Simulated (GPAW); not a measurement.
Crystal: NbIr.

```
CELL_PARAMETERS angstrom
2.85035 0.00000 0.00000
0.00000 2.85035 0.00000
0.00000 0.00000 3.86100
ATOMIC_POSITIONS crystal
Ir 0.00000 0.00000 0.00000
Nb 0.50000 0.50000 0.50000
```

Base run:

* Program: GPAW 26.7.0
* Functional: revPBE
* Potentials or basis: the program's PAW data sets (release 1.2.1) made for this functional
* Cutoff: 600 eV
* Basis: pw
* k mesh: 9 × 9 × 7
* Occupations: fermi-dirac, width 0.05 eV
* Spin: no spin polarisation

Its results: band gap on the k mesh none (metal or under the smearing width); pressure 7.8 GPa.

Task: After a change of settings the same cell gave: band gap on the k mesh none (metal or under the smearing width); pressure 8.9 GPa. Which change was it?
A. functional from revPBE to r2SCAN; potentials or basis from the program's PAW data sets (release 1.2.1) made for this functional to GPAW PAW data sets (gpaw-data 1.2.1)
B. functional from revPBE to RPBE
C. functional from revPBE to LDA
D. functional from revPBE to SCAN; potentials or basis from the program's PAW data sets (release 1.2.1) made for this functional to GPAW PAW data sets (gpaw-data 1.2.1)

Result: B.

Time and hardware: 9 timed runs behind this (inputs of 2 atoms) took 40 s to 2.6 min of wall time each (median 43 s), on one thread of Arm Neoverse V1. For example: LDA single point, 41 s; RPBE single point, 43 s; revPBE single point, 43 s; SCAN single point, 2.6 min. Each time covers all that its run computed. The hosts were shared with other jobs.
